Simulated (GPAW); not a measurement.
Crystal: YSb.

```
Sb Y
1.0
     0.00000    3.09500    3.09500
     3.09500    0.00000    3.09500
     3.09500    3.09500    0.00000
Sb Y
1 1
Direct
  0.00000 0.00000 0.00000
  0.50000 0.50000 0.50000
```

Base run:

* Program: GPAW 26.7.0
* Functional: LDA
* Potentials or basis: the program's PAW data sets (release 1.2.1) made for this functional
* Cutoff: 450 eV
* Basis: pw
* k mesh: 6 × 6 × 6
* Occupations: fermi-dirac, width 0.05 eV
* Spin: no spin polarisation

Its results: band gap on the k mesh none (metal or under the smearing width); pressure -5.0 GPa.

Question: The run is repeated on the same cell with these changes: functional from LDA to PBEsol; potentials or basis from the program's PAW data sets (release 1.2.1) made for this functional to PAW data sets generated in the run's folder for this functional. What comes out?

Answer: Band gap on the k mesh none (metal or under the smearing width); pressure -3.2 GPa.

Caveats: the cutoff is short for stress and forces, so pressures can be off by a GPa or more.

Wall time of the runs with 2 atoms in the input: LDA single point, 12 s on one thread of Intel Xeon Platinum 8259CL (Skylake/Cascade Lake); PBEsol single point, 17 s on one thread of Arm Neoverse V1. The times give a sense of scale, and aren't a controlled comparison. The hosts were shared with other jobs, which can slow a run.
